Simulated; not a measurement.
# K2SO4: field gradients at two levels of theory

Cell: a computed structure from the Materials Project (it need not be an observed phase).

```cif
data_structure
_symmetry_space_group_name_H-M 'P 1'
_symmetry_Int_Tables_number 1
_cell_length_a 7.4296
_cell_length_b 5.7367
_cell_length_c 10.0158
_cell_angle_alpha 90.000
_cell_angle_beta 90.000
_cell_angle_gamma 90.000
_cell_volume 426.89
loop_
_atom_site_label
_atom_site_type_symbol
_atom_site_fract_x
_atom_site_fract_y
_atom_site_fract_z
_atom_site_occupancy
K1 K 0.50867 0.75000 0.20286 1
K2 K 0.49133 0.25000 0.79714 1
K3 K 0.00867 0.75000 0.29714 1
K4 K 0.99133 0.25000 0.70286 1
K5 K 0.17020 0.25000 0.08770 1
K6 K 0.82980 0.75000 0.91230 1
K7 K 0.67020 0.25000 0.41230 1
K8 K 0.32980 0.75000 0.58770 1
S9 S 0.73164 0.25000 0.08080 1
S10 S 0.26836 0.75000 0.91920 1
S11 S 0.23164 0.25000 0.41920 1
S12 S 0.76836 0.75000 0.58080 1
O13 O 0.20054 0.96053 0.84990 1
O14 O 0.79946 0.46053 0.15010 1
O15 O 0.70054 0.53947 0.65010 1
O16 O 0.29946 0.03947 0.34990 1
O17 O 0.79946 0.03947 0.15010 1
O18 O 0.20054 0.53947 0.84990 1
O19 O 0.29946 0.46053 0.34990 1
O20 O 0.70054 0.96053 0.65010 1
O21 O 0.80169 0.25000 0.94191 1
O22 O 0.19831 0.75000 0.05809 1
O23 O 0.30169 0.25000 0.55809 1
O24 O 0.69831 0.75000 0.44191 1
O25 O 0.96651 0.75000 0.58108 1
O26 O 0.03349 0.25000 0.41892 1
O27 O 0.46651 0.75000 0.91892 1
O28 O 0.53349 0.25000 0.08108 1
```

Atom numbers follow the list; atoms alike are taken as one site, whose name carries the number of the first.

First run. Method: Kohn–Sham DFT, PBE, plane waves and PAW, scalar-relativistic, 420 eV cutoff, Γ-centred 3×4×2 k-points, Fermi–Dirac smearing 0.02 eV.

```csv
site,atom,V_zz (10²¹ V/m²),η
K1,1,-0.88,0.86
K5,5,0.72,0.08
S,9,-0.48,0.51
O13,13,12.45,0.03
O21,21,12.62,0.01
O25,25,12.58,0.04
```

Second run. The same atoms and settings, except that the functional is r2SCAN and the cutoff is 500 eV.

Task: What does the second run give?

Result: 

```
site  atom   V_zz     η  change of V_zz
  K1     1  -0.97  0.85           -0.09
  K5     5   0.78  0.06           +0.06
   S     9  -0.52  0.49           -0.04
 O13    13  12.89  0.03           +0.44
 O21    21  13.07  0.01           +0.45
 O25    25  12.97  0.04           +0.39
```

The largest change of V_zz is on O21, from 12.62 to 13.07. In per cent, |V_zz| changes by +9 to +10 on K, +3 to +4 on O (all sites that start above 0.5).

For the first run: At this cell the principal stresses reach 5 GPa in size with PBE, which can matter for small gradients. The largest force is 0.9 eV/Å, so the atoms aren't at the calculated equilibrium and relaxing them would move these values.

Run times: of two timed runs behind this (inputs of 28 atoms), the shorter needed 65 s of wall time and the longer 1.8 min, on one thread of Arm Neoverse V2. Launch command: `dft run input.yaml --threads 1 --pin off --max-ram 2560MiB --backend cpu --events-out ev --progress --plain --runs-dir out`. The hosts were shared with other jobs. The program was a development build.
